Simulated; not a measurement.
The system is YVO4.

```
Y V O
1.0
    -3.55000    3.55000    3.13500
     3.55000   -3.55000    3.13500
     3.55000    3.55000   -3.13500
Y V O
2 2 8
Direct
  0.75000 0.25000 0.50000
  0.00000 0.00000 0.00000
  0.25000 0.75000 0.50000
  0.50000 0.50000 0.00000
  0.65000 0.84000 0.19000
  0.59000 0.90000 0.69000
  0.65000 0.46000 0.81000
  0.21000 0.90000 0.31000
  0.10000 0.79000 0.69000
  0.16000 0.35000 0.81000
  0.10000 0.41000 0.31000
  0.54000 0.35000 0.19000
```

Base run:

```yaml
Program: an electronic-structure code
Functional: r2SCAN
Potentials_or_basis: all-electron LAPW, scalar-relativistic
Cutoff: 544 eV (chosen from the basis error)
Basis_error_allowed: 0.002 eV/atom
k_mesh: 6 × 6 × 6
Occupations: fermi-dirac, width 0.05 eV
Spin: collinear spin, ferromagnetic start
Starting_moments: "[0.0, 0.0, 2.0, 2.0, 0.0, 0.0, 0.0, 0.0, 0.0, 0.0, 0.0, 0.0] μB"
```

Its results: band gap on the k mesh 3.62 eV, direct; pressure 9.7 GPa; net moment 0.00 μB per cell; largest force 3.327 eV/Å.

After a change of settings the same cell gave: band gap on the k mesh 3.08 eV, direct; pressure 3.8 GPa; net moment 0.00 μB per cell; largest force 3.173 eV/Å. Which change was it?
A. functional from r2SCAN to LDA
B. functional from r2SCAN to PBE; basis error allowed from 0.002 eV/atom to 0.001 eV/atom
C. functional from r2SCAN to PBEsol

A.

r2SCAN gives the wider gap, since meta-GGAs in the generalised Kohn-Sham scheme recover part of the derivative discontinuity.

Caveats: forces of over 1 eV/Å show positions far from the minimum, so gaps and moduli don't describe the material at rest; the starting moments weren't kept.

Wall times with 12 atoms in the input: PBE single point, 84 s; LDA band structure, 2.9 min; PBEsol band structure, 3 min; r2SCAN band structure, 3.7 min. They ran on 8 threads of Intel Xeon 6975P-C (Granite Rapids) or Intel Xeon Platinum 8375C (Ice Lake). Launch command: `dft run input.yaml --threads 8 --pin off --max-ram 28672MiB --backend cpu --events-out ev --progress --plain --runs-dir out`. Each time covers all that its run computed. The hosts were shared with other jobs. The program was a development build.
